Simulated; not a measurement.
## YbMn2Sb2

Level of theory: DFT, PBE+U (U_eff = 6 eV on Yb 4f), scalar-relativistic, collinear spin; plane waves to 420 eV with PAW datasets, Γ-centred 6×6×4 mesh, 0.05 eV Gaussian smearing. The datasets are the program's generated set soft_2.

```yaml
crystal:
  lattice:
    - [4.45545, 0.00000, 0.00000]
    - [-2.22773, 3.85854, 0.00000]
    - [0.00000, 0.00000, 7.41345]
  atoms:
    - { symbol: Yb, position: [0.00000, 0.00000, 0.00000] }
    - { symbol: Mn, position: [0.33333, 0.66667, 0.61389] }
    - { symbol: Mn, position: [0.66667, 0.33333, 0.38611] }
    - { symbol: Sb, position: [0.33333, 0.66667, 0.25647] }
    - { symbol: Sb, position: [0.66667, 0.33333, 0.74353] }
```

The chain of runs began from a cell as deposited in COD, expanded in volume.

Magnetic state: antiferromagnetic, site spin moments Mn -3.80, 3.80 μB.

The run above is the reference. The same cell was run again with other input settings; several of them aren't fit for production, so the rows show the settings' effect and aren't properties of the material.

```tsv
keys changed	outcome	ΔE (meV/atom)	P (GPa)	gap on the mesh (eV)	cell moment (μB)	largest force component (eV/Å)	SCF iterations	rough core-seconds	new warnings
none (reference)	converged	0.0	0.0	metal	0.00	0.000	–	–	–
hamiltonian.hubbard: {"sites": [{"species": "Yb", "l": "f", "u_eff": 6.0}]} → {"sites": [{"species": "Yb", "l": "f", "u_eff": 5.0}], "double_counting": "fll"}	converged	–	-0.1	metal	0.00	0.016	22	30	–
scf.algorithm: "direct_min"	converged	0.0	0.0	metal	0.00	0.000	17	90	–
accuracy: "low"; scf.n_extra_bands: 8	converged	0.0	0.0	metal	0.00	0.000	20	26	open shell order search
```

ΔE is the energy with the smearing extrapolated to zero. It is left out where the change alters the Hamiltonian or the spin treatment. The varied runs start from atomic densities (corrected by the program's trained start where that serves), with the default search for lower states unless a row changes it, while the reference went on from a saved state, so a magnet may end in another state whatever the setting.

Question: What happens with these changes: kpoints.mp_grid.grid: [6, 6, 4] → [4, 4, 3]?

Answer: outcome converged, ΔE (meV/atom) 6.0, P (GPa) -0.2, gap on the mesh (eV) metal, cell moment (μB) 0.00, largest force component (eV/Å) 0.030, SCF iterations 19, rough core-seconds 12.

Question: What happens with these changes: scf.mixing.algorithm: "anderson"; scf.mixing.beta: 0.2; scf.mixing.ndim: 2; kpoints.mp_grid.grid: [6, 6, 4] → [8, 8, 5]?

Answer: outcome converged, ΔE (meV/atom) -0.4, P (GPa) 0.1, gap on the mesh (eV) metal, cell moment (μB) 0.00, largest force component (eV/Å) 0.004, SCF iterations 39, rough core-seconds 60.

3 further runs (cut off, refused for memory, with changed atoms or starts, or in doubt) are left out.

Of the reference: Open d and f shells can converge to several self-consistent states; this is the one that the run reached. No spin–orbit coupling, a notable omission for heavy elements. Site moments are of spin, integrated over atomic spheres.

Hardware used for the timed runs behind this: 4 threads of AMD EPYC 9R45 (Zen 5). The hosts were shared, and the program was a development build.
